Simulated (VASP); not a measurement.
Input of a VASP 6.6.1 run:

INCAR

```
ALGO = Fast
EDIFF = 1E-6
ENCUT = 520
GGA = PE
ISIF = 2
ISMEAR = 0
LASPH = T
LCHARG = F
LREAL = F
LWAVE = F
NBANDS = 14
NELM = 100
PREC = Accurate
SIGMA = 0.1
```

KPOINTS

```
k-points
0
Gamma
  18 18 18
```

POSCAR

```
TiH2
1.0
   -1.6008293311      1.6008293311      2.1041402347
    1.6008293311     -1.6008293311      2.1041402347
    1.6008293311      1.6008293311     -2.1041402347
Ti H
1 2
Direct
    0.0000000000      0.0000000000      0.0000000000
    0.7500000000      0.2500000000      0.5000000000
    0.2500000000      0.7500000000      0.5000000000
```

Potentials or basis: VASP PAW PBE potentials, release 64 (Ti_sv, H).

Command:

```console
$ cat potpaw_PBE.64/Ti_sv/POTCAR potpaw_PBE.64/H/POTCAR > POTCAR
$ mpirun -np 1 vasp_std > vasp.out
```

(1) What does it give for the pressure?

(2) What does it give for the band gap on the k mesh?

Results:

(1) 0.0 GPa.

(2) none (metal or under the smearing width).

Run time: the PBE single point behind this (3 atoms in its input) needed 59 s on one MPI rank of Intel Xeon 6975P-C (Granite Rapids). The host was shared with other jobs.
